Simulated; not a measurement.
H₄NBr (started from an entry of an open crystallographic database) with hydrogen sites as listed, relaxed with r2SCAN+rVV10 in a PAW code. It is cubic, P-43m (No. 215); conventional cell a = 3.986 Å, 10.55 Å³ an atom. H is surrounded by 1 N at 1.03 Å and 1 Br at 2.42 Å; Br is surrounded by 4 H at 2.42 Å; N is surrounded by 4 H at 1.03 Å.

The axes x, y and z are those of this cell:
```
H Br N
1.0
     3.98575    0.00000    0.00000
     0.00000    3.98575    0.00000
     0.00000    0.00000    3.98575
H Br N
4 1 1
Direct
  0.14957 0.14957 0.14957
  0.14957 0.85043 0.85043
  0.85043 0.85043 0.14957
  0.85043 0.14957 0.85043
  0.50000 0.50000 0.50000
  0.00000 0.00000 0.00000
```

Unstrained: With PBE the valence top lies at M and the conduction bottom at Γ, 4.263 eV higher; the smallest vertical gap, at Γ, is 4.335 eV. r2SCAN gives an indirect gap of 4.864 eV, from M to Γ; the least direct gap is 4.934 eV at Γ. The HSE06 gap is indirect, 5.496 eV (M to Γ), below the direct gap of 5.576 eV at Γ. Meshes: PBE 6×6×6, r2SCAN 6×6×6, HSE06 4×4×4. Strains are changes of length per length. After each strain the atoms were relaxed again with r2SCAN+rVV10 in this cell and within any symmetry left, so distortions that break it or need a larger cell weren't tested; points keep the names that they have in the unstrained zone. (Simulation; spin polarisation is off.)

(1) Apply isotropic -4.84 % on every length. How far does the gap move, against the unstrained cell?

(2) Apply biaxial +5.99 % in x and y, z held. How far does the gap move, against the unstrained cell?

(3) Estimate what isotropic -5.83 % on every length does to the gap.

(4) Order the strained cells by their HSE06 gap, smallest first.
A. biaxial +5.99 % in x and y, z held
B. isotropic -4.84 % on every length
C. isotropic -5.83 % on every length

Answers

(1) PBE: the gap goes from 4.263 to 4.997 eV (+0.734 eV); it turns from indirect (M → Γ) to direct (Γ). r2SCAN: the gap goes from 4.864 to 5.640 eV (+0.776 eV); it turns from indirect (M → Γ) to direct (Γ). HSE06: the gap goes from 5.496 to 6.290 eV (+0.794 eV); it turns from indirect (M → Γ) to direct (Γ).

(2) PBE: the gap goes from 4.263 to 3.597 eV (-0.666 eV). r2SCAN: the gap goes from 4.864 to 4.161 eV (-0.703 eV). HSE06: the gap goes from 5.496 to 4.785 eV (-0.711 eV).

(3) PBE: the gap goes from 4.263 to 5.156 eV (+0.893 eV); it turns from indirect (M → Γ) to direct (Γ). r2SCAN: the gap goes from 4.864 to 5.810 eV (+0.946 eV); it turns from indirect (M → Γ) to direct (Γ). HSE06: the gap goes from 5.496 to 6.460 eV (+0.964 eV); it turns from indirect (M → Γ) to direct (Γ).

(4) A (4.78 eV), B (6.29 eV), C (6.46 eV).

The runs are scalar-relativistic, without spin-orbit coupling.

The meshes of the hybrids are coarse, so their gaps aren't converged to the digits shown.

Wall times with 6 atoms in the input: PBE single point (4 runs), 0.75 to 1.5 s each; r2SCAN single point (4 runs), 1.8 to 3.2 s each; HSE06 single point (4 runs), 8 to 16 s each. They ran on 4 threads of Arm Neoverse V1. Launch command: `dft run input.yaml --threads 4 --pin off --max-ram 4608MiB --backend cpu --events-out ev --progress --plain --runs-dir out`. Each time covers all that its run computed. The hosts were shared, and the program was a development build.
